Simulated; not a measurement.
Crystal: SiS2.

```
S Si
1.0
    -2.77961    2.77961    4.33698
     2.77961   -2.77961    4.33698
     2.77961    2.77961   -4.33698
S Si
4 2
Direct
  0.65799 0.62500 0.53299
  0.37500 0.90799 0.03299
  0.87500 0.34201 0.96701
  0.09201 0.12500 0.46701
  0.00000 0.00000 0.00000
  0.75000 0.25000 0.50000
```

The cell comes from a database or a generator and needn't be the stable form of this composition.

Base run:

| Property | Result |
| --- | --- |
| Program | unnamed code |
| Functional | LDA |
| Potentials or basis | built-in PAW |
| Cutoff | 420 eV (not typed: the program's choice for these potentials) |
| k mesh | 7 × 7 × 7 |
| Occupations | fermi-dirac, width 0.05 eV |
| Spin | no spin polarisation |

Its results: band gap on the k mesh 3.05 eV, indirect (least direct gap 3.16 eV); pressure -1.6 GPa; largest force 0.058 eV/Å.

Q: The run is repeated on the same cell with these changes: functional from LDA to r2SCAN; cutoff from 420 eV (not typed: the program's choice for these potentials) to 500 eV (not typed: the program's choice for these potentials). What comes out?

A: Band gap on the k mesh 3.59 eV, indirect (least direct gap 3.71 eV); pressure 0.2 GPa; largest force 0.037 eV/Å.

r2SCAN gives the wider gap, since meta-GGAs in the generalised Kohn-Sham scheme recover part of the derivative discontinuity.

Caveats: the PAW data sets come from PBE, with cores solved anew for the run's functional, which leaves a small shift of forces and pressure.

A k mesh can miss the band edges.

Wall time of the runs with 6 atoms in the input: LDA band structure, 39 s; r2SCAN band structure, 68 s. They ran on one thread of Intel Xeon at 2.3 GHz. Launch command: `dft run input.yaml --threads 1 --pin off --max-ram 3584MiB --backend cpu --events-out ev --progress --plain --runs-dir out`. This isn't a like-for-like benchmark. The hosts were shared with other jobs. The program was a development build.
